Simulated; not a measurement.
## Does relaxation matter for the field gradients of CaF2 with sulfur replacing F?

Start: a supercell of CaF2 (fluorite type, Fm-3m) built from a refined structure from the COD, with all atoms left at the host's positions.

Space group F-43m (No. 216); a = 10.9240 Å.

```csv
site,Wyckoff,site symmetry,x,y,z
Ca1,16e,.3m,0.3750,0.1250,0.3750
Ca4,16e,.3m,0.8750,0.8750,0.6250
S,4a,-43m,0.5000,0.0000,0.5000
F10,24g,2.mm,0.7500,0.0000,0.7500
F16,4b,-43m,0.0000,0.5000,0.0000
F17,4d,-43m,0.7500,0.7500,0.7500
F18,24f,2.mm,0.0000,0.7500,0.0000
F24,4c,-43m,0.2500,0.2500,0.2500
```

One atom of each set is listed; the run and its k-mesh use a cell of 24 atoms with edges of 7.72, 7.72, 7.72 Å.

Method: Kohn–Sham DFT, PBE, plane waves and PAW, scalar-relativistic, 420 eV cutoff, Γ-centred 3×3×3 k-points, Fermi–Dirac smearing 0.01 eV, cell charge -1.

The largest force at the start is 1.8 eV/Å. Relaxing the ions at fixed cell moves them by 0.169 Å at most (atom 18, F) and 0.095 Å rms. End positions:

Ca1 (0.3695, 0.1305, 0.3695)
Ca4 (0.8760, 0.8760, 0.6240)
S (0.5000, 0.0000, 0.5000)
F10 (0.7500, 0.0015, 0.7500)
F16 (0.0000, 0.5000, 0.0000)
F17 (0.7500, 0.7500, 0.7500)
F18 (0.0000, 0.7345, 0.0000)
F24 (0.2500, 0.2500, 0.2500)

```
site  moved (Å)            first shell before                                      first shell after  V_zz before (10²¹ V/m²)  η before
 Ca1      0.103  1 S at 2.37 Å, 7 F at 2.37 Å  4 F at 2.26–2.32 Å, 1 S at 2.47 Å; also 3 F at 2.50 Å                    -3.76      0.00
 Ca4      0.020                 8 F at 2.37 Å                                     8 F at 2.26–2.38 Å                     0.31      0.00
   S      0.000                4 Ca at 2.37 Å                                         4 Ca at 2.47 Å                     0.00         –
 F10      0.017                4 Ca at 2.37 Å                                    4 Ca at 2.32–2.38 Å                    -0.56      0.69
 F18      0.169                4 Ca at 2.37 Å                                    4 Ca at 2.26–2.50 Å                    -1.18      0.13
```

Question: How do the gradients change?

Answer: 

```
site  V_zz after  η after  change of V_zz
 Ca1       -3.88     0.00           -0.12
 Ca4        0.23     0.00           -0.08
   S        0.00        –            0.00
 F10        0.48     0.48               –
 F18       -1.89     0.22           -0.71
```

The largest change of V_zz along a kept axis is on F18, from -1.18 to -1.89. In per cent, |V_zz| changes by +3 on Ca, +61 on F (all sites that start above 0.5, bar those whose gradient vanishes or changes sign or whose main axis turns by over 40°). On F18 V_xx and V_yy change places (or their axes turn by over 50°), so the two values of η hide a larger change. On F10 the largest principal value lies along another axis in the second run, so the two V_zz can't be compared directly. Other sites without a gradient aren't listed.

The defect repeats with the cell of 24 atoms, so it feels its images: sites between two images don't show the values beside a lone defect, and zeros or small values of η there can come from the images' arrangement. A uniform background compensates the cell's charge.
Before: The cell keeps the host's lattice, where the PBE pressure is 7 GPa (in a charged cell this depends on the convention for the mean potential). The neighbours have not yet relaxed around the defect (largest force 1.8 eV/Å), so a real crystal will differ.
After: The relaxation keeps the site symmetry -43m of the start, so the impurity can't leave its site; a start off the site could end lower. The cell keeps the host's lattice, where the PBE pressure is 6 GPa (in a charged cell this depends on the convention for the mean potential).

Of two timed runs behind this (inputs of 24 atoms), the shorter took 9.6 s of wall time and the longer 33 s, on one thread of AMD EPYC 9R45 (Zen 5). Launch command: `dft run input.yaml --threads 1 --pin off --max-ram 2560MiB --backend cpu --events-out ev --progress --plain --runs-dir out`. The machines were shared, so the times are rough. The program was a development build.
